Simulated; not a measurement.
ZrB, DFT, PBEsol, PAW with the program's default frozen-core files, scalar-relativistic, run on 1 thread of Intel(R) Xeon(R) Platinum 8488C (Sapphire Rapids) on a shared host.

The geometry is COD entry 9008776, unchecked; take it as a test cell. The listed cell was then made from it by scaling, straining or moving an atom.

Command: `dft run input.yaml --threads 1 --pin off --max-ram 3072MiB --backend cpu --events-out ev --progress --plain --runs-dir out`

```yaml
crystal:
  lattice:
    - [0.0, 2.3705998121, 2.3705998121]
    - [2.3705998121, 0.0, 2.3705998121]
    - [2.3705998121, 2.3705998121, 0.0]
  atoms:
    - { symbol: Zr, position: [0.0, 0.0, 0.0] }
    - { symbol: B, position: [0.5, 0.5, 0.5] }
kpoints:
  mp_grid: { grid: [14, 14, 14] }
scf:
  occupations: { method: fermi_dirac, width: 0.05 }
hamiltonian:
  xc: pbesol
  pseudopotentials: { kind: paw }
output:
  forces: true
  stress: true
  eigenvalues: true
  efg: { contact_densities: true }
```

(1) How large is the problem that the program sets up?

(2) Estimate the wall time and the peak memory.

(3) And the same cell and mesh by all-electron PAW (datasets made for this crystal), asked for forces, stress, eigenvalues, efg, on the same hardware?

## Answers

(1) 104 irreducible k-points, 531 plane waves at Γ, 12 bands.

(2) 3.5 s of wall time for 6 SCF iterations, with a peak of 0.43 GiB. Times on shared machines scatter by tens of per cent.

(3) 8.9 s, peak memory 0.45 GiB.
